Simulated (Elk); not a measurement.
# Hf2Pd: levels along high-symmetry lines

```yaml
crystal:
  lattice:
    - [-1.63298, 1.63298, 5.38592]
    - [1.63298, -1.63298, 5.38592]
    - [1.63298, 1.63298, -5.38592]
  atoms:
    - { symbol: Hf, position: [0.65833, 0.65833, 0.00000] }
    - { symbol: Hf, position: [0.34167, 0.34167, 0.00000] }
    - { symbol: Pd, position: [0.00000, 0.00000, 0.00000] }
```

Atom numbers follow the list: Hf1, Hf2, Pd3.

Conventional cell: a = 3.266 Å, b = 3.266 Å, c = 10.772 Å, α = 90.00°, β = 90.00°, γ = 90.00°. Around Hf (atom 1) lie 4 Pd at 2.87 Å and 8 Hf at 3.04 to 3.27 Å. Pd (atom 3) has 8 Hf at 2.87 Å and 4 Pd at 3.27 Å as nearest neighbours.

Structure from Materials Project entry mp-11454 (possibly hypothetical), not relaxed further.

Spin polarisation is left out, and whether a magnetic state lies lower isn't shown here.

Spin–orbit coupling is left out, though it moves levels of the heavy atoms by tenths of an eV or more.

Method: DFT, PBE, all-electron APW+lo, Dirac cores, scalar-relativistic bands in Elk 11.2.3 with local patches.

Numerical set-up: a Γ-centred 14×14×14 k mesh, Fermi–Dirac smearing of 0.0816 eV, R·Kmax = 8 on the mean sphere radius, lmax = 10, no spin polarisation; no run of a second program bears this one out, and levels, gaps and moments can depend on Elk's basis and start.

Points in fractions of the reciprocal vectors of this cell: Γ (0, 0, 0), X (0, 0, 0.5), P (0.25, 0.25, 0.25), N (0, 0.5, 0), M (0.5, 0.5, -0.5), S (0.273, 0.727, -0.273), S0 (-0.273, 0.273, 0.273). The path joins them by straight lines in the order Γ–X–P–N–Γ–M–S–S0–Γ; legs that retrace an earlier one aren't tabulated. Energies are in eV from the Fermi level.

Q: Metal or insulator at this level of theory?

A: No gap opens: metallic or semimetallic.

Q: Tabulate bands 33 to 38, counted from the lowest band of the run, along the path.

A: 
```tsv
k (1/Å)	point	band 33	band 34	band 35	band 36	band 37	band 38
0.00	Γ	-2.90	-1.68	0.50	1.68	2.35	2.35
0.19		-2.79	-1.52	0.25	1.65	1.98	2.31
0.39		-2.15	-1.16	-0.32	1.51	1.54	2.07
0.58		-1.47	-0.86	-0.82	1.31	1.41	1.83
0.78		-1.19	-1.07	-0.63	0.90	1.24	1.95
0.97		-1.54	-0.89	-0.56	0.32	0.79	2.69
1.17		-2.05	-0.87	-0.53	-0.31	1.02	2.87
1.36	X	-1.85	-1.05	-0.66	-0.53	1.40	2.89
1.51		-1.77	-1.12	-1.06	0.01	1.17	3.03
1.65	P	-1.51	-1.51	-1.07	0.64	0.64	3.22
1.81		-1.52	-1.39	-0.97	0.29	0.71	3.16
1.97		-1.50	-1.05	-0.92	-0.42	0.86	2.79
2.13		-1.47	-0.93	-0.89	-0.56	0.97	2.17
2.29		-1.41	-0.89	-0.76	0.00	1.03	1.64
2.45		-1.35	-0.82	-0.53	0.48	1.13	1.45
2.61	N	-1.32	-0.79	-0.45	0.68	1.21	1.54
2.78		-1.40	-0.95	-0.17	0.69	1.30	1.60
2.95		-1.65	-0.88	-0.28	1.03	1.54	1.68
3.12		-2.02	-0.92	-0.38	1.46	1.66	1.84
3.28		-2.49	-1.25	-0.06	1.66	1.82	1.98
3.45		-2.92	-1.55	0.33	1.66	2.11	2.22
3.62	Γ	-2.90	-1.68	0.50	1.68	2.35	2.35
3.76		-2.89	-1.58	0.45	1.58	2.06	2.06
3.91		-2.89	-1.32	0.39	1.32	1.68	1.68
4.06		-2.88	-1.01	0.35	1.01	1.43	1.43
4.20	M	-2.88	-0.85	0.34	0.85	1.34	1.34
4.38		-2.97	-0.86	0.33	1.00	1.37	1.50
4.55		-3.05	-0.83	0.30	1.32	1.38	1.85
4.73		-2.64	-0.71	0.22	1.19	1.37	2.05
4.90		-2.01	-0.57	-0.16	0.97	0.99	1.76
5.08	S	-1.44	-0.96	-0.16	0.58	1.10	1.41
5.23		-1.36	-0.91	-0.29	0.66	1.25	1.29
5.38		-1.32	-0.79	-0.45	0.68	1.21	1.54
5.53		-1.36	-0.91	-0.29	0.66	1.25	1.29
5.69	S0	-1.44	-0.96	-0.16	0.58	1.10	1.41
5.90		-1.28	-1.18	0.05	0.43	1.25	1.48
6.11		-1.35	-1.03	-0.59	1.15	1.44	1.68
6.32		-2.04	-1.07	-0.45	1.59	1.83	1.87
6.53		-2.77	-1.49	0.21	1.69	2.00	2.21
6.74	Γ	-2.90	-1.68	0.50	1.68	2.35	2.35
```

Cost: the Elk run behind this (3 atoms in its input) took 7 min of wall time on one thread (processor not recorded).
